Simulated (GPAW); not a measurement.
Ir:

```xyz
2
Lattice="2.7514 0.0000 0.0000 -1.3757 2.3828 0.0000 0.0000 0.0000 4.4623" Properties=species:S:1:pos:R:3 pbc="T T T"
Ir    0.0000    1.5885    1.1156
Ir    1.3757    0.7943    3.3467
```

This isn't the form of Ir at room conditions, which is fcc.

- Program: GPAW 26.7.0
- Task: relaxation of cell and atoms
- Functional: PBEsol
- Dispersion: D4
- Potentials or basis: PAW data sets generated in the run's folder for this functional
- Cutoff: 600 eV
- Basis: pw
- k mesh: 8 × 8 × 5
- Occupations: fermi-dirac, width 0.05 eV
- Spin: no spin polarisation

At the start: pressure -17.7 GPa; volume 14.63 Å³/atom.

Question: Where does the relaxation end?

Answer: Over 6 steps the energy falls by 41.8 meV/atom and the volume is 13.91 Å³/atom (-4.9 %); space group P6_3/mmc (No. 194, to 0.05 Å).

The path:
```tsv
step	energy change (eV)	largest force (eV/Å)	pressure (GPa)	volume (Å³)
1	0.0000	0.0000	-17.69	29.25
2	-0.0748	0.0000	-6.11	28.26
3	-0.0834	0.0000	0.54	27.77
4	-0.0835	0.0000	0.01	27.81
5	-0.0835	0.0000	-0.07	27.82
6	-0.0836	0.0000	-0.06	27.81
```

Final structure:
```cif
data_structure
_symmetry_space_group_name_H-M 'P 1'
_symmetry_Int_Tables_number 1
_cell_length_a 2.7090
_cell_length_b 2.7090
_cell_length_c 4.3765
_cell_angle_alpha 90.000
_cell_angle_beta 90.000
_cell_angle_gamma 120.000
_cell_volume 27.81
loop_
_atom_site_label
_atom_site_type_symbol
_atom_site_fract_x
_atom_site_fract_y
_atom_site_fract_z
_atom_site_occupancy
Ir1 Ir 0.33333 0.66667 0.25000 1
Ir2 Ir 0.66667 0.33333 0.75000 1
```

Caveat: the real-space grid changes only in steps as the cell moves; pairwise dispersion overbinds metals, which lowers pressure and volume.

The PBEsol+D4 cell relaxation behind this (2 atoms in its input) took 75 s (wall time) on one thread of Arm Neoverse V2. The host was shared with other jobs.
